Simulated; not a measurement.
**AlAgS2: short molecular dynamics at 1800 K**

The calculation used DFT PBE, scalar-relativistic, plane waves, PAW. Cutoff 420 eV, shifted (0.5, 0.5, 0.5 steps) 2×2×2 k-points, Fermi–Dirac smearing of 0.16 eV. The mesh is coarse. No spin polarisation.

16 atoms, starting at 1.06 times the perfect crystal's volume (space group P3m1, the cell as given, not relaxed at this level); Langevin thermostat at 1800 K (friction 0.02 fs⁻¹), fixed cell; 20 steps of 1.5 fs. The run is short and not equilibrated.

First frame:

```
Al Ag S
1.0
     0.00000    0.00000   -6.97415
    -3.56865   -6.18108    0.00000
    -3.56865    6.18108    0.00000
Al Ag S
4 4 8
Cartesian
  0.0000 0.0000 0.0000
  -1.7843 3.0905 0.0000
  -1.7843 -3.0905 0.0000
  -3.5686 0.0000 0.0000
  -1.7843 -1.0302 -3.1732
  -3.5686 2.0604 -3.1732
  -3.5686 -4.1207 -3.1732
  -5.3530 -1.0302 -3.1732
  -1.7843 -1.0302 -5.6770
  -3.5686 2.0604 -5.6770
  -3.5686 -4.1207 -5.6770
  -5.3530 -1.0302 -5.6770
  -3.5686 4.1207 -1.2972
  -1.7843 1.0302 -1.2972
  -5.3530 1.0302 -1.2972
  -3.5686 -2.0604 -1.2972
```

| Property | Result |
| --- | --- |
| Mean temperature over the second half | 1433 K |
| Mean pressure over the second half (kinetic part included) | -0.4 GPa |
| Mean potential energy above the perfect crystal (as given, at volume ratio 1; besides heat the difference comes from the volume, 6 % larger, and the crystal's own forces of up to 1.07 eV/Å and pressure of 3.3 GPa; its own run had another smearing, without effect beside its gap) | 59 meV/atom |
| Mean-square drift of Ag from first to last step (mean shift of all atoms removed) | 0.03 Å² |
| Mean-square drift of Al from first to last step (mean shift of all atoms removed) | 0.02 Å² |
| Mean-square drift of S from first to last step (mean shift of all atoms removed) | 0.06 Å² |

Pair distribution functions g(r), second half of the run, up to half the cell's height:

```tsv
r (Å)	Ag-S	Al-S
2.05	0.0	0.0
2.15	0.0	0.5
2.25	0.0	1.8
2.35	0.9	5.3
2.45	3.7	9.7
2.55	4.9	7.6
2.65	4.0	3.1
2.75	2.0	1.8
2.85	1.0	0.1
2.95	1.0	0.0
```

Along the run (potential energy from its first value; pressure with the kinetic part):

```
t (fs) T (K)  ΔE_pot (meV/atom) P (GPa)
   0.0   1688                0.0     -0.3
   1.5   1649                1.0     -0.4
   3.0   1510                4.0     -0.5
   4.5   1585                8.5     -0.5
   6.0   1426               14.4     -0.5
   7.5   1398               21.0     -0.5
   9.0   1498               27.7     -0.4
  10.5   1252               33.9     -0.5
  12.0   1157               38.9     -0.6
  13.5   1277               43.5     -0.6
  15.0   1181               48.1     -0.6
  16.5   1328               52.2     -0.5
  18.0   1325               56.1     -0.6
  19.5   1262               59.4     -0.6
  21.0   1357               62.3     -0.5
  22.5   1429               64.7     -0.4
  24.0   1500               67.0     -0.3
  25.5   1674               69.0     -0.2
  27.0   1627               71.1     -0.1
  28.5   1574               73.6     -0.1
  30.0   1508               76.0      0.0
```

Wall time of the runs with 16 atoms in the input: PBE single point, 5.3 s; PBE dynamics run, 91 s. They ran on 4 threads (processor not recorded). Launch command: `dft run input.yaml --threads 4 --pin off --max-ram 5120MiB --backend cpu --events-out ev --progress --plain --runs-dir out`. Each time covers all that its run computed. The program was a development build.
